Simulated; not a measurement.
# A crystal of composition BBr3 at more than one level of theory

Plane-wave PAW calculations, scalar-relativistic unless spin-orbit coupling is named; Γ-centred meshes, relaxations with the symmetry kept. Pressure is positive in compression. No spin polarisation at the first level.

Plane waves to 420 eV, a k mesh through Γ of 6×6×4 on the computed 8-atom cell and Gaussian smearing (0.02 eV); no spin polarisation.

Structure relaxed with PBE+D3(BJ):

```yaml
crystal:
  lattice:
    - [6.46762, 0.00000, 0.00000]
    - [-3.23381, 5.60112, 0.00000]
    - [0.00000, 0.00000, 6.86997]
  atoms:
    - { symbol: B, position: [0.33333, 0.66667, 0.25000] }
    - { symbol: B, position: [0.66667, 0.33333, 0.75000] }
    - { symbol: Br, position: [0.04784, 0.36359, 0.25000] }
    - { symbol: Br, position: [0.68425, 0.04784, 0.75000] }
    - { symbol: Br, position: [0.63641, 0.68425, 0.25000] }
    - { symbol: Br, position: [0.95216, 0.63641, 0.75000] }
    - { symbol: Br, position: [0.31575, 0.95216, 0.25000] }
    - { symbol: Br, position: [0.36359, 0.31575, 0.75000] }
```

| level | cell | cutoff (eV) | k mesh | primitive cell | V (Å³/atom) | P (GPa; residual where relaxed) | gap on mesh (eV) |
| --- | --- | --- | --- | --- | --- | --- | --- |
| PBE+D3(BJ) | relaxed | 420 | 6×6×4 | a = 6.47 Å, b = 6.47 Å, c = 6.87 Å, α = 90.00°, β = 90.00°, γ = 120.00° | 31.1 | 0.01 | 3.61 |
| r2SCAN+D3(BJ) | relaxed | 500 | 6×6×4 | a = 6.44 Å, b = 6.44 Å, c = 6.83 Å, α = 90.00°, β = 90.00°, γ = 120.00° | 30.6 | 0.00 | 4.09 |

The D3 damping used with r2SCAN was fitted together with a three-body term that is left out here.

Cost: 2 runs of about 2 core-minutes in all, on Arm Neoverse V2 (shared hosts).